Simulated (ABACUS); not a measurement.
Pa in ABACUS: convergence with basis

Input of the first run (basis SZ); the others differ in this setting and in those tied to it:

INPUT

```
INPUT_PARAMETERS
suffix              Pa
calculation         scf
basis_type          lcao
pseudo_dir          ./
orbital_dir         ./
symmetry            1
dft_functional      pbe
ecutwfc             100
pseudo_rcut         7
nspin               1
nbands              16
ks_solver           genelpa
smearing_method     fd
smearing_sigma      0.00734986
scf_thr             1e-07
scf_nmax            100
mixing_type         broyden
mixing_beta         0.7
cal_force           1
cal_stress          1
out_mul             1
```

The input STRU:

```
ATOMIC_SPECIES
Pa 231.0359 Pa.upf

NUMERICAL_ORBITAL
Pa_confined-atom_8au_2s1p2d1f.orb

LATTICE_CONSTANT
1.8897261246

LATTICE_VECTORS
-1.9775280000 1.9832420000 1.6773860000
1.9157280000 -1.9898500000 1.6104840000
1.9405740000 1.9528960000 -1.6853950000

ATOMIC_POSITIONS
Direct

Pa
0.0
1
-0.0079290000 0.0366440000 -0.0066820000 1 1 1
```

File KPT:

```
K_POINTS
0
Gamma
8 8 8 0 0 0
```

Potentials or basis: PseudoDojo NC SR 0.4.1 PBE standard, unnamed-code NC actinides, SZ LCAO (the cutoffs set its grid).

The run is started by

```sh
$ OMP_NUM_THREADS=1 mpirun -np 4 abacus > log
```

The cell isn't the ideal one: cell strained at random.

Hardware: 4 MPI ranks on Intel(R) Xeon(R) Platinum 8259CL CPU @ 2.50GHz (Skylake/Cascade Lake) (shared host).

Problem. The values tried are SZ, DZP, TZDP, pw, loosest first. From which on does the pressure stay within 0.1 GPa of the tightest run that finished?

Solution. From TZDP on.

| basis | energy less the tightest run, at zero smearing (meV/atom) | pressure (GPa) | SCF cycles | CPU time (s) |
| --- | --- | --- | --- | --- |
| SZ | 589.94 | 8.59 | 10 | 43 |
| DZP | 212.27 | 0.61 | 10 | 73 |
| TZDP | 89.12 | -0.56 | 11 | 140 |
| pw | 0.00 | -0.62 | 8 | 450 |

Not settled before the last step: the energy (to 1 meV/atom). The tightest run that finished is the yardstick and may itself not be fully converged.
